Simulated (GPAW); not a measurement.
Write an ASE script for GPAW 26.7.0 that does the following.

```yaml
Task: band structure
Functional: PBEsol
Potentials_or_basis: PAW data sets generated in the run's folder for this functional
Cutoff: 800 eV
Basis: pw
k_mesh: 7 × 7 × 7
Occupations: fermi-dirac, width 0.05 eV
Spin: spin-orbit coupling, no magnetisation
Maxiter: 150
Band_path: GXMGRX,MR
Band_points: 60
spin_axis_theta_degrees: 0
spin_axis_phi_degrees: 0
Soc_after_scf: second variation
```

Crystal: SrNbO3.

```
Nb Sr O
1.0
     4.06969    0.00000    0.00000
     0.00000    4.06969    0.00000
     0.00000    0.00000    4.06969
Nb Sr O
1 1 3
Direct
  0.00000 0.00000 0.00000
  0.50000 0.50000 0.50000
  0.50000 0.00000 0.00000
  0.00000 0.00000 0.50000
  0.00000 0.50000 0.00000
```

The cell comes from a database or a generator and needn't be the stable form of this composition.

These files were run (other wordings do the same):

run.py

```python
import numpy as np
from ase import Atoms
from ase.dft.bandgap import bandgap
from ase.io import write
from ase.units import GPa
from gpaw import GPAW, PW, setup_paths
from gpaw.spinorbit import soc_eigenstates

setup_paths.insert(0, '.')

atoms = Atoms(['Nb', 'Sr', 'O', 'O', 'O'],
              cell=[[4.0696897567, 0.0, 0.0],
                    [0.0, 4.0696897567, 0.0],
                    [0.0, 0.0, 4.0696897567]],
              scaled_positions=[[0.0, 0.0, 0.0],
                                [0.5, 0.5, 0.5],
                                [0.5, 0.0, 0.0],
                                [0.0, 0.0, 0.5],
                                [0.0, 0.5, 0.0]],
              pbc=True)

calc = GPAW(mode=PW(800),
            xc='PBEsol',
            kpts={'size': (7, 7, 7), 'gamma': True},
            occupations={'name': 'fermi-dirac', 'width': 0.05},
            nbands=37,
            convergence={'density': 1e-05, 'energy': 1e-05},
            maxiter=150,
            txt='gpaw.txt')
atoms.calc = calc
energy = atoms.get_potential_energy()
forces = atoms.get_forces()
stress = atoms.get_stress()
calc.write('gs.gpw')
write('result.traj', atoms)
print(f'Energy: {energy:.6f} eV')
print('Forces (eV/A):')
print(forces.round(4))
print('Stress (GPa):', (stress / GPa).round(3))
print('Fermi level:', round(calc.get_fermi_level(), 4), 'eV')
print(f'Gap: {bandgap(calc)[0]:.4f} eV, direct: {bandgap(calc, direct=True)[0]:.4f} eV')

path = atoms.cell.bandpath('GXMGRX,MR', npoints=60, eps=1e-4)
bs_calc = calc.fixed_density(kpts=path, symmetry='off', nbands=54,
                             convergence={'bands': 'CBM+6.0', 'eigenstates': 1e-6}, txt='bands.txt')
bs = bs_calc.band_structure()
bs.write('bs.json')
print(f'Gap on the path: {bandgap(bs_calc)[0]:.4f} eV')

soc = soc_eigenstates(bs_calc, theta=0, phi=0)
np.savetxt('soc_bands.dat', soc.eigenvalues(), fmt='%.4f')
mesh = soc_eigenstates('gs.gpw', theta=0, phi=0)
np.savetxt('soc_mesh.dat', mesh.eigenvalues(), fmt='%.4f')
print('Fermi level with spin-orbit coupling:', round(mesh.fermi_level, 4), 'eV')
```

Potentials or basis: PAW data sets generated in the run's folder for this functional, pw.

The run is started by

```sh
$ gpaw-setup -f PBEsol Nb O Sr
$ OMP_NUM_THREADS=1 python run.py
```

It gave:

| Quantity | Value |
| --- | --- |
| Pressure | -7.6 GPa |
| Band gap along the path | none (metal or under the smearing width) |

Caveat: spin-orbit coupling was added after a scalar SCF, so levels and gaps hold it while energy, forces, pressure and moments don't; this program's spin-orbit splittings come out too wide for heavy elements.

It took 2.5 min on 1 thread of Arm Neoverse V2, on a shared host, peak memory 0.62 GiB.
